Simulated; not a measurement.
## SbS: levels along high-symmetry lines

```xyz
4
Lattice="3.8694 0.0000 0.0000 0.0508 5.0076 0.0000 0.3727 1.0961 10.2976" Properties=species:S:1:pos:R:3 pbc="T T T"
Sb    1.2392    4.5061    4.3384
Sb    3.0537    1.5976    5.9591
S     3.1029    2.5222    3.7242
S     1.1900    3.5815    6.5734
```

Atoms are numbered in the order listed.

Conventional cell: a = 3.869 Å, b = 5.008 Å, c = 10.362 Å, α = 83.91°, β = 87.94°, γ = 89.42°. Around Sb (atom 1) lie 1 S at 2.42 Å. Around S (atom 3) lie 1 Sb at 2.42 Å.

The cell is the one relaxed in the Materials Project (mp-1065860), not relaxed further here; entries there can be hypothetical.

Spin–orbit coupling is left out, though it moves levels of the heavy atoms by tenths of an eV or more.

Theory: DFT, r2SCAN, all-electron LAPW, scalar-relativistic.

Sampling and basis: a Γ-centred 10×8×4 k mesh, Fermi–Dirac smearing of 0.05 eV, basis error target 1 meV/atom, no spin polarisation.

Points in fractions of the reciprocal vectors of this cell: Γ (0, 0, 0), X (0, -0.5, 0), Y (-0.5, 0, 0), Z (0, 0, -0.5), R (-0.5, -0.5, -0.5), T (-0.5, 0, -0.5), U (0, -0.5, -0.5). The path joins them by straight lines in the order Γ–X–Y–Γ–Z–R–Γ–T–U; legs that retrace an earlier one aren't tabulated. Energies are in eV from the Fermi level.

**Question.** List the levels at T between -5 and 4 eV.

**Answer.** -4.51, -4.48, -3.43, -3.40, -3.19, -3.01, -1.68, -1.59, 1.90, 2.07, 3.12, 3.15.

**Question.** List the levels at Γ between -5 and 4 eV.

**Answer.** -4.93, -4.63, -3.68, -3.29, -2.50, -1.98, 1.06, 2.00, 2.21, 2.34, 2.73, 3.91.

**Question.** List the levels at X between -5 and 4 eV.

**Answer.** -3.20, -3.04, -2.31, -2.13, -1.82, -0.84, -0.03, 1.37, 1.88, 3.07.

**Question.** What is the band gap?

**Answer.** none: bands cross the Fermi level, a metal.

Run time: the run behind this (4 atoms in its input) took 2 min of wall time on one thread (processor not recorded). The program was a development build.
